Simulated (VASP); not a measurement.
# K (Fm-3m) in VASP: further runs

One crystal, K, is run at these levels: PBEsol; tasks: single point, relaxation of cell and atoms.

Everything below comes from runs of VASP 6.6.1. Logs are shortened: lines on timing, memory, paths and dates and some standing lists are left out, and cuts for length are marked.

## (1) The structure

It takes space group Fm-3m (No. 225, cubic). Conventional cell: a = 6.579 Å, b = 6.579 Å, c = 6.579 Å, α = 90.00°, β = 90.00°, γ = 90.00°.

This isn't the form of K at room conditions, which is bcc.

## (2) Single point, PBEsol (strained and moved within a subgroup)

INCAR

```
PREC = Accurate
ENCUT = 520
EDIFF = 1E-7
ISMEAR = 0
SIGMA = 0.1
LREAL = False
LASPH = True
NELM = 100
ALGO = Fast
ISIF = 2
LWAVE = False
LCHARG = True
GGA = PS
LELF = True
LVHAR = True
NBANDS = 10
ISYM = 0
```

KPOINTS

```
Automatic mesh
0
Gamma
  10 9 9
```

POSCAR

```
K
1.0
   -0.2713498254      3.6025081200      3.6025081200
    3.3311582946      0.0000000000      3.3311582946
    3.3311582946      3.3311582946      0.0000000000
K
1
Direct
    0.0000000000      0.0000000000      0.0000000000
```

Potentials or basis: VASP PAW PBE potentials, release 64 (K_sv).

The run is started by

```sh
> cat potpaw_PBE.64/K_sv/POTCAR > POTCAR
> mpirun -np 1 vasp_std > vasp.out
```

OUTCAR:

```text
PREC = Accurate
   ENCUT = 520
   EDIFF = 1E-7
   ISMEAR = 0
   LREAL = False
   LASPH = True
   NELM = 100
   ISIF = 2
   GGA = PS
   ISYM = 0

 ion  position               nearest neighbor table
   1  0.000  0.000  0.000-

IMPORTANT INFORMATION: All symmetrisations will be switched off!
NOSYMM: (Re-)initialisation of all symmetry stuff for point group C_1.

----------------------------------------------------------------------------------------

                                     Primitive cell

  volume of cell :      82.9624

  direct lattice vectors                    reciprocal lattice vectors
    -0.271349825  3.602508120  3.602508120    -0.133754820  0.133754820  0.133754820
     3.331158295  0.000000000  3.331158295     0.144650234 -0.144650234  0.155545647
     3.331158295  3.331158295  0.000000000     0.144650234  0.155545647 -0.144650234

  length of vectors
     5.101936910  4.710969239  4.710969239     0.231670145  0.256986048  0.256986048

  position of ions in fractional coordinates (direct lattice)
     0.000000000  0.000000000  0.000000000

  ion indices of the primitive-cell ions
   primitive index   ion index
                 1           1

----------------------------------------------------------------------------------------

 KPOINTS: Automatic mesh

Automatic generation of k-mesh.
 Grid dimensions read from file:
 generate k-points for:   10    9    9

 Generating k-lattice:

  Cartesian coordinates                     Fractional coordinates (reciprocal lattice)
    -0.013375482  0.013375482  0.013375482     0.100000000  0.000000000  0.000000000
     0.016072248 -0.016072248  0.017282850    -0.000000000  0.111111111  0.000000000
     0.016072248  0.017282850 -0.016072248    -0.000000000  0.000000000  0.111111111

  Length of vectors
     0.023167014  0.028554005  0.028554005

  Shift w.r.t. Gamma in fractional coordinates (k-lattice)
     0.000000000  0.000000000  0.000000000

 -----------------------------------------------------------------------------
|                                                                             |
|           W    W    AA    RRRRR   N    N  II  N    N   GGGG   !!!           |
|           W    W   A  A   R    R  NN   N  II  NN   N  G    G  !!!           |
|           W    W  A    A  R    R  N N  N  II  N N  N  G       !!!           |
|           W WW W  AAAAAA  RRRRR   N  N N  II  N  N N  G  GGG   !            |
|           WW  WW  A    A  R   R   N   NN  II  N   NN  G    G                |
|           W    W  A    A  R    R  N    N  II  N    N   GGGG   !!!           |
|                                                                             |
|     Your reciprocal lattice and k-lattice belong to different lattice       |
|     classes:                                                                |
|                                                                             |
|        The reciprocal lattice is rhombohedral (trigonal),                   |
|        whereas your k-lattice is base-centered monoclinic.                  |
|                                                                             |
|     Results are often still useful ...                                      |
|                                                                             |
 -----------------------------------------------------------------------------

 WARNING: IBZKPT: internal override: KBLOWUP is changed to .FALSE.
      ... skipping the blow-up phase ...

 Subroutine IBZKPT returns following result:
 ===========================================

 Found    406 irreducible k-points:

 Following reciprocal coordinates:
            Coordinates               Weight
  0.000000  0.000000  0.000000      1.000000
  0.100000  0.000000  0.000000      2.000000
  0.200000  0.000000  0.000000      2.000000
  0.300000  0.000000  0.000000      2.000000
  0.400000  0.000000  0.000000      2.000000
  0.500000  0.000000  0.000000      1.000000
[... 16 lines left out ...]
 -0.400000  0.222222  0.000000      2.000000
 -0.300000  0.222222  0.000000      2.000000
 [... further k-points ...]
   k-points           NKPTS =    406   k-points in BZ     NKDIM =    406   number of bands    NBANDS=     10
   number of dos      NEDOS =    301   number of ions     NIONS =      1
   total plane-waves  NPLWV =  51840
   dimension x,y,z NGX =    40 NGY =   36 NGZ =   36
   dimension x,y,z NGXF=    80 NGYF=   72 NGZF=   72
   ions per type =               1
   NGX,Y,Z   is equivalent  to a cutoff of  13.03, 12.70, 12.70 a.u.
   NGXF,Y,Z  is equivalent  to a cutoff of  26.07, 25.41, 25.41 a.u.
 SYSTEM =  unknown system
   PREC   = accura    normal or accurate (medium, high low for compatibility)
   ISTART =      0    job   : 0-new  1-cont  2-samecut
   ICHARG =      2    charge: 1-file 2-atom 10-const
   ISPIN  =      1    spin polarized calculation?
   LNONCOLLINEAR =      F non collinear calculations
   LSORBIT =      F    spin-orbit coupling
   LASPH  =      T    aspherical Exc in radial PAW
   ENCUT  =  520.0 eV  38.22 Ry    6.18 a.u.   9.49  8.76  8.76*2*pi/ulx,y,z
   NELM   =    100;   NELMIN=  2; NELMDL= -5     # of ELM steps
   EDIFF  = 0.1E-06   stopping-criterion for ELM
   LREAL  =      F    real-space projection
   EDIFFG = 0.1E-05   stopping-criterion for IOM
   NSW    =      0    number of steps for IOM
   IBRION =     -1    ionic relax: 0-MD 1-quasi-New 2-CG
   NFREE  =      0    steps in history (QN), initial steepest desc. (CG)
   ISIF   =      2    stress and relaxation
   ISYM   =      0    0-nonsym 1-usesym 2-fastsym
   POTIM  = 0.5000    time-step for ionic-motion
   TEBEG  =    0.0;   TEEND  =   0.0 temperature during run
   PSTRESS=    0.0 pullay stress
   NELECT =       9.0000    total number of electrons
   NUPDOWN=      -1.0000    fix difference up-down
   EMIN   =  10.00;   EMAX   =-10.00  energy-range for DOS
   EFERMI =   0.00;   METHOD = LEGACY
   ISMEAR =     0;   SIGMA  =   0.10  broadening in eV -4-tet -1-fermi 0-gaus
   EFERMI_NEDOS =   21; number of points for ismear=-14 and -15
   IALGO  =     68    algorithm
   IMIX   =      4    mixing-type and parameters
     AMIX     =   0.40;   BMIX     =  1.00
     AMIX_MAG =   1.60;   BMIX_MAG =  1.00
  volume/ion in A,a.u.               =      82.96       559.86
  Fermi-wavevector in a.u.,A,eV,Ry     =   0.780780  1.475460  8.294347  0.609617
  Thomas-Fermi vector in A             =   1.884162
   LORBIT       =      0    0 simple, 1 ext, 2 COOP (PROOUT), +10 PAW based schemes
   GGA     = PS    functional components
   LHFCALC =     F    Hartree Fock is set to
   AEXX    =    0.0000 exact exchange contribution
   IVDW    =     0    specifies the selected vdW correction
   LEPSILON=     F    determine dielectric tensor
   LRPA    =     F    only Hartree local field effects (RPA)
 non-spin polarized calculation
 RMM-DIIS sequential band-by-band and
 Gauss-broadening in eV      SIGMA  =   0.10
  energy-cutoff  :      520.00
  volume of cell :       82.96
 maximum number of plane-waves:      2257
 NGX is ok and might be reduce to    40
   NGX = 19   NGY = 17   NGZ = 17

 number of electron       9.0000001 magnetization

 Free energy of the ion-electron system (eV)
  ---------------------------------------------------
  ext. energy  EPLUGINS =         0.00000000
  ---------------------------------------------------
  free energy    TOTEN  =        -1.11080503 eV

  energy without entropy =       -1.10742412  energy(sigma->0) =       -1.10911457

 E-fermi :  -0.4112     XC(G=0):  -5.4039

 val. band max:       -0.4250007046   @ k =  -0.4000   0.1111   0.1111
 cond. band min:      -0.4042507179   @ k =   0.5000   0.0000   0.2222
 fundamental gap:      0.0207499868
 Fermi energy:        -0.4112008690

 k-point     1 :       0.0000    0.0000    0.0000
  band No.  band energies     occupation
      1     -32.4896      2.00000
      2     -16.0070      2.00000
      3     -16.0041      2.00000
      4     -16.0041      2.00000
      5      -2.3974      2.00000
      6       3.1654      0.00000
      7       3.9023      0.00000
      8       3.9024      0.00000
      9       4.9196      0.00000
     10       4.9201      0.00000

 k-point     2 :       0.1000    0.0000    0.0000
  band No.  band energies     occupation
      1     -32.4894      2.00000
      2     -16.0099      2.00000
      3     -16.0044      2.00000
      4     -16.0044      2.00000
      5      -2.3067      2.00000
      6       2.8547      0.00000
      7       3.9129      0.00000
      8       3.9130      0.00000
      9       4.8919      0.00000
     10       4.8929      0.00000

 k-point     3 :       0.2000    0.0000    0.0000
  band No.  band energies     occupation
      1     -32.4892      2.00000
      2     -16.0173      2.00000
      3     -16.0051      2.00000
      4     -16.0051      2.00000
      5      -2.0388      2.00000
      6       2.1564      0.00000
      7       3.9041      0.00000
      8       3.9042      0.00000
      9       4.9041      0.00000
     10       4.9096      0.00000

 k-point     4 :       0.3000    0.0000    0.0000
  band No.  band energies     occupation
      1     -32.4888      2.00000
      2     -16.0265      2.00000
      3     -16.0060      2.00000
      4     -16.0060      2.00000
      5      -1.6057      2.00000
      6       1.3310      0.00000
      7       3.8320      0.00000
      8       3.8321      0.00000
      9       5.0786      0.00000
     10       5.1016      0.00000
[... 222 lines left out ...]
 k-point    22 :       0.5000    0.2222    0.0000
  band No.  band energies     occupation
      1     -32.4876      2.00000
      2     -16.0315      2.00000
      3     -16.0245      2.00000
      4     -16.0125      2.00000
      5      -0.4043      0.92170
      6       0.6526      0.00000
      7       2.5974      0.00000
      8       3.9882      0.00000
      9       4.2628      0.00000
     10       5.3827      0.00000

 k-point    23 :      -0.4000    0.2222    0.0000
  band No.  band energies     occupation
      1     -32.4876      2.00000
      2     -16.0307      2.00000
      3     -16.0270      2.00000
      4     -16.0118      2.00000
      5      -0.0817      0.00000
      6       0.3020      0.00000
      7       2.4653      0.00000
      8       3.9895      0.00000
      9       4.4185      0.00000
     10       5.2479      0.00000

 k-point    24 :      -0.3000    0.2222    0.0000
  band No.  band energies     occupation
      1     -32.4877      2.00000
      2     -16.0298      2.00000
      3     -16.0248      2.00000
      4     -16.0106      2.00000
      5      -0.7279      1.99999
      6       1.0678      0.00000
      7       2.4188      0.00000
      8       4.0541      0.00000
      9       4.7812      0.00000
     10       4.8740      0.00000

 [... further k-points ...]

------------------------ aborting loop because EDIFF is reached ----------------------------------------

  FORCE on cell =-STRESS in cart. coord.  units (eV):
  Direction    XX          YY          ZZ          XY          YZ          ZX
  --------------------------------------------------------------------------------------
  -------------------------------------------------------------------------------------
  Total       -0.2143661     -0.2106624     -0.2106636      0.0737528     -0.0810160      0.0737555
  in kB       -4.1398585     -4.0683336     -4.0683559      1.4243222     -1.5645881      1.4243729
  external PRESSURE =      -4.0921827 kB  Pullay stress =       0.0000000 kB

 VOLUME and BASIS-vectors are now :
 -----------------------------------------------------------------------------
  energy-cutoff  :      520.00
  volume of cell :       82.96
      direct lattice vectors                 reciprocal lattice vectors
    -0.271349825  3.602508120  3.602508120    -0.133754820  0.133754820  0.133754820
     3.331158295  0.000000000  3.331158295     0.144650234 -0.144650234  0.155545647
     3.331158295  3.331158295  0.000000000     0.144650234  0.155545647 -0.144650234

 POSITION                                       TOTAL-FORCE (eV/Angst)
 -----------------------------------------------------------------------------------
      0.00000      0.00000      0.00000         0.000013      0.000004      0.000017
 -----------------------------------------------------------------------------------
    total drift:                                0.000013      0.000004      0.000017

  FREE ENERGIE OF THE ION-ELECTRON SYSTEM (eV)
  ---------------------------------------------------
  free  energy   TOTEN  =        -1.1108050260 eV

  energy  without entropy=       -1.1074241181  energy(sigma->0) =       -1.10911457
```

It took 5.1 min on 1 thread of Intel Xeon Platinum 8259CL at 2.50GHz (Skylake/Cascade Lake), shared host; peak memory 0.45 GiB.

Results:

- Free energy: -1.1108 eV
- Pressure: -0.4 GPa
- Band gap on the k mesh: none (metal or under the smearing width)

Caveat: the PAW data sets were made with another functional, which shifts forces and pressure a little.

## (3) Single point, PBEsol (strained and moved within a subgroup)

INCAR

```
PREC = Accurate
ENCUT = 520
EDIFF = 1E-6
ISMEAR = 0
SIGMA = 0.1
LREAL = False
LASPH = True
NELM = 100
ALGO = Normal
ISIF = 2
LWAVE = False
LCHARG = False
GGA = PS
NBANDS = 10
```

KPOINTS

```
regular mesh
0
Gamma
  10 10 10
```

POSCAR

```
K
1.0
    0.0000000000      3.4871166067      3.4871166067
    3.4871166067      0.0000000000      3.4871166067
    3.4871166067      3.4871166067      0.0000000000
K
1
Direct
    0.0000000000      0.0000000000      0.0000000000
```

Potentials or basis: VASP PAW PBE potentials, release 64 (K_sv).

The run is started by

```sh
> cat potpaw_PBE.64/K_sv/POTCAR > POTCAR
> mpirun -np 1 vasp_std > vasp.out
```

Run time: 29 s. Hardware: 1 thread of Intel Xeon Platinum 8259CL at 2.50GHz (Skylake/Cascade Lake), shared host; peak memory 0.24 GiB.

It converged, with:

```yaml
Free_energy: -1.1130 eV
Pressure: -0.5 GPa
Band_gap_on_the_k_mesh: none (metal or under the smearing width)
```

Levels at points of the mesh, in eV from the Fermi level:
| k point | band 2 | band 3 | band 4 | band 5 | band 6 | band 7 | band 8 | band 9 |
| --- | --- | --- | --- | --- | --- | --- | --- | --- |
| (0.00, 0.00, 0.00) | -15.58 | -15.58 | -15.58 | -1.93 | 4.10 | 4.10 | 4.10 | 5.26 |
| (0.50, 0.00, 0.00) | -15.62 | -15.58 | -15.58 | 0.34 | 0.54 | 3.90 | 3.90 | 5.68 |
| (0.50, 0.50, 0.00) | -15.62 | -15.59 | -15.59 | 0.97 | 1.26 | 2.37 | 4.47 | 4.47 |

Caveat: the PAW data sets were made with another functional, which shifts forces and pressure a little.

## (4) Single point, PBEsol (strained and moved within a subgroup)

INCAR

```
ALGO = Fast
EDIFF = 1E-7
ENCUT = 520
GGA = PS
ISIF = 2
ISMEAR = 0
LASPH = True
LCHARG = False
LREAL = False
LWAVE = False
NBANDS = 10
NELM = 100
PREC = Accurate
SIGMA = 0.1
```

KPOINTS

```
k-points
0
Gamma
  10 10 10
```

POSCAR

```
K
1.0
    0.0415843607      3.3420801250      3.4188382069
    3.4604225677      0.0000000000      3.4604225677
    3.3663320157      3.2895739338      0.0940905520
K
1
Direct
    0.0000000000      0.0000000000      0.0000000000
```

The run is started by

```sh
> cat potpaw_PBE.64/K_sv/POTCAR > POTCAR
> mpirun -np 1 vasp_std > vasp.out
```

Run time: 2.9 min. Hardware: 1 thread of Intel Xeon Platinum 8259CL at 2.50GHz (Skylake/Cascade Lake), shared host; peak memory 0.35 GiB.

It converged, with:

```yaml
Free_energy: -1.1308 eV
Pressure: -0.2 GPa
Band_gap_on_the_k_mesh: none (metal or under the smearing width)
```

Stress tensor (GPa, compression positive):
```
-0.24  0.03 -0.09
 0.03 -0.22 -0.03
-0.09 -0.03 -0.24
```

Levels at points of the mesh, in eV from the Fermi level:
```tsv
k point	band 3	band 4	band 5	band 6	band 7	band 8
(0.00, 0.00, 0.00)	-15.50	-15.50	-2.08	4.04	4.20	4.37
(0.50, 0.00, 0.00)	-15.51	-15.51	0.36	0.58	3.80	4.18
(0.00, 0.50, 0.00)	-15.51	-15.51	0.29	0.51	3.97	4.11
(0.50, 0.50, 0.00)	-15.52	-15.52	0.92	1.31	2.39	4.76
(0.00, 0.00, 0.50)	-15.51	-15.51	0.46	0.67	3.80	4.03
(0.50, 0.00, 0.50)	-15.53	-15.52	1.01	1.47	2.31	4.45
```

Caveat: the PAW data sets were made with another functional, which shifts forces and pressure a little.

## (5) Single point, PBEsol

INCAR

```
SYSTEM = K
PREC = Accurate
ENCUT = 520
EDIFF = 1E-6
ISMEAR = 0
SIGMA = 0.1
LREAL = .False.
LASPH = .True.
NELM = 100
ALGO = Normal
ISIF = 2
LWAVE = .False.
LCHARG = .False.
GGA = PS
NBANDS = 10
```

KPOINTS

```
Automatic mesh
0
Gamma
  12 12 12
  0 0 0
```

POSCAR

```
K
1.0
    0.0000000000      3.2896323672      3.2896323672
    3.2896323672      0.0000000000      3.2896323672
    3.2896323672      3.2896323672      0.0000000000
K
1
Direct
    0.0000000000      0.0000000000      0.0000000000
```

The run is started by

```sh
> cat potpaw_PBE.64/K_sv/POTCAR > POTCAR
> mpirun -np 1 vasp_std > vasp.out
```

Wall time 20 s (1 thread of Intel Xeon Platinum 8488C (Sapphire Rapids), shared host); peak memory 0.21 GiB.

The run converged. Its results:

| Property | Result |
| --- | --- |
| Free energy | -1.1362 eV |
| Pressure | 0.0 GPa |
| Band gap on the k mesh | none (metal or under the smearing width) |

Levels at points of the mesh, in eV from the Fermi level:
| k point | band 2 | band 3 | band 4 | band 5 | band 6 | band 7 | band 8 | band 9 |
| --- | --- | --- | --- | --- | --- | --- | --- | --- |
| (0.00, 0.00, 0.00) | -15.46 | -15.46 | -15.46 | -2.19 | 4.26 | 4.26 | 4.26 | 5.55 |
| (0.50, 0.00, 0.00) | -15.53 | -15.47 | -15.47 | 0.34 | 0.58 | 4.04 | 4.04 | 6.29 |
| (0.50, 0.50, 0.00) | -15.53 | -15.49 | -15.49 | 0.92 | 1.43 | 2.35 | 5.05 | 5.05 |

Caveat: the PAW data sets were made with another functional, which shifts forces and pressure a little.

(Continued in part 2 of 2.)
